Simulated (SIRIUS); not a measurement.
# Te2Pd (Merenskyite) (P-3m1) in SIRIUS: tuning threads

Aim: find the choice of threads that runs Te2Pd (Merenskyite) fastest, at PBE. This setting moves, with any that are tied to it; all else stays.

Everything below comes from runs of SIRIUS 7.10.0. Logs are shortened: lines on timing, memory, paths and dates and some standing lists are left out, and cuts for length are marked. The log counts tension as positive stress, the text compression.

## (1) Starting point

Symmetry: P-3m1, No. 164, trigonal system. Conventional cell: a = 4.037 Å, b = 4.037 Å, c = 5.126 Å, α = 90.00°, β = 90.00°, γ = 120.00°. Around Te (site symmetry 3m) lie 3 Pd at 2.66 Å. Around Pd (site symmetry -3m) lie 6 Te at 2.66 Å.

## (2) With threads 1

Input file sirius.json:

```json
{
  "control": {
    "processing_unit": "cpu",
    "verbosity": 2,
    "num_bands_to_print": 23,
    "print_forces": true,
    "print_stress": true
  },
  "parameters": {
    "electronic_structure_method": "pseudopotential",
    "xc_functionals": ["XC_GGA_X_PBE", "XC_GGA_C_PBE"],
    "gk_cutoff": 7.8,
    "pw_cutoff": 22.1,
    "ngridk": [4, 4, 3],
    "shiftk": [0, 0, 0],
    "smearing": "fermi_dirac",
    "smearing_width": 0.0018374661,
    "num_bands": 23,
    "num_mag_dims": 0,
    "num_dft_iter": 100,
    "energy_tol": 1e-08,
    "density_tol": 1e-06
  },
  "iterative_solver": {
    "type": "davidson",
    "min_tolerance": 1e-09,
    "tolerance_scale": [0.1, 0.25]
  },
  "mixer": {
    "type": "anderson",
    "beta": 0.7,
    "max_history": 8
  },
  "settings": {
    "tol_ne": 1e-10
  },
  "unit_cell": {
    "lattice_vectors": [
      [1.0, 0.0, 0.0],
      [-0.5, 0.86602540379, 0.0],
      [0.0, 0.0, 1.269961600396]
    ],
    "lattice_vectors_scale": 7.6278795021,
    "atom_coordinate_units": "lattice",
    "atom_types": ["Te", "Pd"],
    "atom_files": {
      "Pd": "Pd.json",
      "Te": "Te.json"
    },
    "atoms": {
      "Te": [
        [0.6666666667, 0.3333333333, 0.75],
        [0.3333333333, 0.6666666667, 0.25]
      ],
      "Pd": [
        [0.0, 0.0, 0.0]
      ]
    }
  }
}
```

Potentials or basis: SSSP 1.3.0 PBE efficiency.

The run is started by

```console
$ upf_to_json Pd_ONCV_PBE-1.0.oncvpsp.upf
$ upf_to_json Te_pbe_v1.uspp.F.UPF
$ OMP_NUM_THREADS=1 sirius.scf --input=sirius.json --output=out.json --task=0
```

Output:

```text
[info] SIRIUS version : 7.10.0
[info] number of MPI ranks           : 1
[info] MPI grid                      : 1 1
[info] maximum number of OMP threads : 1
[fft] FFT context for density and potential
[fft] =====================================
[fft]   comm size                             : 1
[fft]   plane wave cutoff                     : 22.1
[fft]   grid size                             : 60 60 72   total : 259200
[fft]   grid limits                           : -29 30   -29 30   -35 36
[fft]   number of G-vectors within the cutoff : 44537
[fft]   local number of G-vectors             : 44537
[fft]   number of G-shells                    : 4308
[fft] FFT context for coarse grid
[fft] =====================================
[fft]   comm size                             : 1
[fft]   plane wave cutoff                     : 15.6
[fft]   grid size                             : 40 40 54   total : 86400
[fft]   grid limits                           : -19 20   -19 20   -26 27
[fft]   number of G-vectors within the cutoff : 15652
[fft]   local number of G-vectors             : 15652
[fft]   number of G-shells                    : 1606
[unit cell] lattice vectors
[unit cell]   a1 :       7.6278795021      0.0000000000      0.0000000000
[unit cell]   a2 :      -3.8139397510      6.6059374259      0.0000000000
[unit cell]   a3 :       0.0000000000      0.0000000000      9.6871140601
[unit cell] reciprocal lattice vectors
[unit cell]   b1 :       0.8237132358      0.4755710584     -0.0000000000
[unit cell]   b2 :       0.0000000000      0.9511421169      0.0000000000
[unit cell]   b3 :       0.0000000000     -0.0000000000      0.6486127105
[unit cell] unit cell volume :       488.12684500 [a.u.^3]
[unit cell] 1/sqrt(omega)    :         0.04526199
[unit cell] MT volume        :         0.00000000 ( 0.00%)
[unit cell] IT volume        :       488.12684500 (100.00%)
[unit cell] number of atom types : 2
[unit cell] type id : 0 symbol : Te mt_radius : 200.087802 num_atoms : 2
[unit cell] type id : 1 symbol : Pd mt_radius :  14.090000 num_atoms : 1
[unit cell] total number of atoms : 3
[unit cell] number of symmetry classes : 2
[unit cell] number of PAW atoms : 0
[unit cell] atom id  type id  class id             position                      vector_field
[unit cell] ------------------------------------------------------------------------------------------
[unit cell]      0        0        0      0.66667   0.33333   0.75000      0.00000   0.00000   0.00000
[unit cell]      1        0        0      0.33333   0.66667   0.25000      0.00000   0.00000   0.00000
[unit cell]      2        1        1      0.00000   0.00000   0.00000      0.00000   0.00000   0.00000
[unit cell] atom id         position (Cartesian, a.u.)
[unit cell] ---------------------------------------------
[unit cell]      0       3.813940    2.201979    7.265336
[unit cell]      1      -0.000000    4.403958    2.421779
[unit cell]      2       0.000000    0.000000    0.000000
[unit cell] class id : 0 atom id : 0 1
[unit cell] class id : 1 atom id : 2
[unit cell] minimum bond length:     5.025919
[unit cell] total number of pseudo wave-functions: 18
[sym] space group number   : 164
[sym] international symbol : P-3m1
[sym] Hall symbol          : -P 3 2"
[sym] space group transformation matrix :
[sym]   1.0000  0.0000  0.0000
[sym]   0.0000  1.0000  0.0000
[sym]   0.0000  0.0000  1.0000
[... 324 lines left out ...]
[diagonalize] ik:    8   -2.748996   -1.491038   -1.490979   -1.487363   -0.045149   -0.026169    0.176950    0.180950    0.217417    0.236629    0.249791    0.267009    0.282063    0.308302    0.319009    0.421913    0.471069    0.609729    0.623113    0.645946    0.673160    0.689210    0.748205
[find] Charges and magnetic moments
[find] --------------------------------------------------------------------------------
[find] total charge          : 30.000000
[find] Energy
[find] --------------------------------------------------------------------------------
[find] valence_eval_sum               :      -9.95160151
[find] <rho|V^{XC}>                   :     -21.66847730
[find] <rho|E^{XC}>                   :     -26.91768002
[find] <mag|B^{XC}>                   :       0.00000000
[find] <rho|V^{H}>                    :     103.70908600
[find] one-electron contribution      :     -91.99221020 (Ha),    -183.98442041 (Ry)
[find] hartree contribution           :      51.85454300
[find] xc contribution                :     -26.91768002
[find] ewald contribution             :     -86.07649637
[find] PAW contribution               :       0.00000000
[find] smearing (-TS)                 :      -0.00043469
[find] SCF correction                 :      -0.00000111
[find] Total energy                   :    -153.13184470 (Ha),    -306.26368940 (Ry)
[find] Free energy (E-TS)             :    -153.13227939 (Ha),    -306.26455877 (Ry)
[find] band gap (eV)                  :       0.00000000
[find] Efermi                         :       0.39015249
[find] iteration : 14, RMS : 5.315298903494e-08, energy difference : -7.357130016317e-09
[find] Hartree energy of density residual : 5.338470865017e-13
[find] bands are converged : true
[find] iterative solver converged : true
[find] converged after 15 SCF iterations!
[find] Charges and magnetic moments
[find] --------------------------------------------------------------------------------
[find] total charge          : 30.000000
[find] Energy
[find] --------------------------------------------------------------------------------
[find] valence_eval_sum               :      -9.95160151
[find] <rho|V^{XC}>                   :     -21.66847730
[find] <rho|E^{XC}>                   :     -26.91768002
[find] <mag|B^{XC}>                   :       0.00000000
[find] <rho|V^{H}>                    :     103.70908600
[find] one-electron contribution      :     -91.99221020 (Ha),    -183.98442041 (Ry)
[find] hartree contribution           :      51.85454300
[find] xc contribution                :     -26.91768002
[find] ewald contribution             :     -86.07649637
[find] PAW contribution               :       0.00000000
[find] smearing (-TS)                 :      -0.00043469
[find] SCF correction                 :      -0.00000111
[find] Total energy                   :    -153.13184470 (Ha),    -306.26368940 (Ry)
[find] Free energy (E-TS)             :    -153.13227939 (Ha),    -306.26455877 (Ry)
[find] band gap (eV)                  :       0.00000000
[find] Efermi                         :       0.39015249
[ground_state] === stress tensor components [kbar] ===
[ground_state] === stress_kin ===
[ground_state] -18997.049418   -0.000000    0.000000
[ground_state]    -0.000000-18997.049418   -0.000000
[ground_state]     0.000000   -0.000000-19113.565632
[ground_state] === stress_har ===
[ground_state] -14520.418480   -0.000000    0.000000
[ground_state]    -0.000000-14520.418480   -0.000000
[ground_state]     0.000000   -0.000000-2213.603197
[ground_state] === stress_ewald ===
[ground_state] 11756.139830    0.000000    0.000000
[ground_state]     0.00000011756.139830   -0.000000
[ground_state]     0.000000   -0.00000028368.858405
[ground_state] === stress_vloc ===
[ground_state] 16085.456577    0.000000    0.000000
[ground_state]     0.00000016085.456577    0.000000
[ground_state]     0.000000    0.000000-12663.025466
[ground_state] === stress_xc ===
[ground_state] -3013.427766   -0.000000   -0.000000
[ground_state]    -0.000000-3013.427766    0.000000
[ground_state]    -0.000000    0.000000-3007.179685
[ground_state] === stress_core ===
[ground_state]  6605.998748    0.000000    0.000000
[ground_state]     0.000000 6605.998748    0.000000
[ground_state]     0.000000    0.000000 6599.778426
[ground_state] === stress_nonloc ===
[ground_state]  2763.647557    0.000000   -0.000000
[ground_state]     0.000000 2763.647557    0.000000
[ground_state]    -0.000000    0.000000 2727.505297
[ground_state] === stress_us ===
[ground_state]  -767.305562   -0.000000   -0.000000
[ground_state]    -0.000000 -767.305562    0.000000
[ground_state]    -0.000000    0.000000 -761.683463
[ground_state] === stress_us_nl ===
[ground_state]  1996.341995    0.000000   -0.000000
[ground_state]     0.000000 1996.341995    0.000000
[ground_state]    -0.000000    0.000000 1965.821833
[ground_state] === stress_total ===
[ground_state]   -86.958513    0.000000   -0.000000
[ground_state]     0.000000  -86.958513   -0.000000
[ground_state]    -0.000000   -0.000000  -62.915316
[ground_state] ==== total Forces in Ha/bohr =====
[ground_state] atom:    0, force:       0.0000000     -0.0000000     -0.0163129
[ground_state] atom:    1, force:       0.0000000      0.0000000      0.0163129
[ground_state] atom:    2, force:       0.0000000      0.0000000      0.0000000
[ground_state] ==== ultrasoft contribution from Qij =====
[ground_state] atom:    0, force:       0.0000000     -0.0000000      0.0495581
[ground_state] atom:    1, force:      -0.0000000      0.0000000     -0.0495581
[ground_state] atom:    2, force:       0.0000000      0.0000000      0.0000000
[ground_state] ==== non-local contribution from Beta-projector =====
[ground_state] atom:    0, force:       0.0000000      0.0000000     -0.0947713
[ground_state] atom:    1, force:       0.0000000      0.0000000      0.0947713
[ground_state] atom:    2, force:       0.0000000      0.0000000      0.0000000
[ground_state] ==== contribution from local potential =====
[ground_state] atom:    0, force:       0.0000000     -0.0000000      3.7677145
[ground_state] atom:    1, force:      -0.0000000      0.0000000     -3.7677145
[ground_state] atom:    2, force:       0.0000000      0.0000000      0.0000000
[ground_state] ==== contribution from core density =====
[ground_state] atom:    0, force:      -0.0000000      0.0000000     -0.0083129
[ground_state] atom:    1, force:       0.0000000      0.0000000      0.0083129
[ground_state] atom:    2, force:       0.0000000      0.0000000      0.0000000
[ground_state] ==== Ewald forces from ions =====
[ground_state] atom:    0, force:      -0.0000000     -0.0000000     -3.7305013
[ground_state] atom:    1, force:       0.0000000      0.0000000      3.7305013
[ground_state] atom:    2, force:       0.0000000      0.0000000      0.0000000
[~DFT_ground_state] local op. applied: 7784
[~DFT_ground_state] evp. work count: 1450.59
[~DFT_ground_state] number of iterative solver steps: 506
```

It took 54 s on 1 thread of Arm Neoverse N1, host not shared; peak memory 0.37 GiB.

Results:

* Free energy: -4166.9416 eV
* Pressure: 7.9 GPa
* Largest force: 0.839 eV/Å
* Band gap on the k mesh: none (metal or under the smearing width)

## (3) With threads 2

sirius.json is that of step 2.

Potentials or basis: SSSP 1.3.0 PBE efficiency.

The run is started by

```console
$ upf_to_json Pd_ONCV_PBE-1.0.oncvpsp.upf
$ upf_to_json Te_pbe_v1.uspp.F.UPF
$ OMP_NUM_THREADS=2 sirius.scf --input=sirius.json --output=out.json --task=0
```

Run time: 38 s. Hardware: 2 threads of Arm Neoverse N1, host not shared; peak memory 0.39 GiB.

The run converged. Its results:

- Free energy: -4166.9416 eV
- Pressure: 7.9 GPa
- Largest force: 0.839 eV/Å
- Band gap on the k mesh: none (metal or under the smearing width)

## (4) With threads 4

sirius.json is that of step 3.

The run is started by

```console
$ upf_to_json Pd_ONCV_PBE-1.0.oncvpsp.upf
$ upf_to_json Te_pbe_v1.uspp.F.UPF
$ OMP_NUM_THREADS=4 sirius.scf --input=sirius.json --output=out.json --task=0
```

Wall time 30 s (4 threads of Arm Neoverse N1, host not shared); peak memory 0.4 GiB.

It converged, with:

```
Free energy            : -4166.9416 eV
Pressure               : 7.9 GPa
Largest force          : 0.839 eV/Å
Band gap on the k mesh : none (metal or under the smearing width)
```

## (5) With threads 8

sirius.json is that of step 4.

The run is started by

```console
$ upf_to_json Pd_ONCV_PBE-1.0.oncvpsp.upf
$ upf_to_json Te_pbe_v1.uspp.F.UPF
$ OMP_NUM_THREADS=8 sirius.scf --input=sirius.json --output=out.json --task=0
```

Run time: 26 s. Hardware: 8 threads of Arm Neoverse N1, host not shared; peak memory 0.41 GiB.

It converged, with:

* Free energy: -4166.9416 eV
* Pressure: 7.9 GPa
* Largest force: 0.839 eV/Å
* Band gap on the k mesh: none (metal or under the smearing width)

## (6) With threads 16

sirius.json is that of step 5.

Potentials or basis: SSSP 1.3.0 PBE efficiency.

The run is started by

```console
$ upf_to_json Pd_ONCV_PBE-1.0.oncvpsp.upf
$ upf_to_json Te_pbe_v1.uspp.F.UPF
$ OMP_NUM_THREADS=16 sirius.scf --input=sirius.json --output=out.json --task=0
```

Run time: 24 s. Hardware: 16 threads of Arm Neoverse N1, host not shared; peak memory 0.39 GiB.

Results (log left out):

```yaml
Free_energy: -4166.9416 eV
Pressure: 7.9 GPa
Largest_force: 0.839 eV/Å
Band_gap_on_the_k_mesh: none (metal or under the smearing width)
```

## (7) With threads 32

sirius.json is that of step 6.

The run is started by

```console
$ upf_to_json Pd_ONCV_PBE-1.0.oncvpsp.upf
$ upf_to_json Te_pbe_v1.uspp.F.UPF
$ OMP_NUM_THREADS=32 sirius.scf --input=sirius.json --output=out.json --task=0
```

Run time: 23 s. Hardware: 32 threads of Arm Neoverse N1, host not shared; peak memory 0.39 GiB.

Results (log left out):

```
Free energy            : -4166.9416 eV
Pressure               : 7.9 GPa
Largest force          : 0.839 eV/Å
Band gap on the k mesh : none (metal or under the smearing width)
```

## (8) With threads 56

sirius.json is that of step 7.

The run is started by

```console
$ upf_to_json Pd_ONCV_PBE-1.0.oncvpsp.upf
$ upf_to_json Te_pbe_v1.uspp.F.UPF
$ OMP_NUM_THREADS=56 sirius.scf --input=sirius.json --output=out.json --task=0
```

Wall time 25 s (56 threads of Arm Neoverse N1, host not shared); peak memory 0.43 GiB.

The run converged. Its results:

- Free energy: -4166.9416 eV
- Pressure: 7.9 GPa
- Largest force: 0.839 eV/Å
- Band gap on the k mesh: none (metal or under the smearing width)

## (9) Result

```
threads  energy less the last converged row (meV/atom)  SCF cycles  wall time (s)  peak memory (GiB)
      1                                           0.00          15             54               0.37
      2                                           0.00          15             38               0.39
      4                                           0.00          15             30                0.4
      8                                           0.00          15             26               0.41
     16                                           0.00          15             24               0.39
     32                                           0.00          15             23               0.39
     56                                           0.00          15             25               0.43
```

Fastest here: 32 (23 s), level within noise with 8, 16, 56; slowest of those that converged: 1 (54 s). These are single runs, one after another on one machine, so differences under about a fifth mean little.

Caveats: all runs use coarse meshes; the cell's inner coordinates are idealised or old, which leaves forces on the atoms.
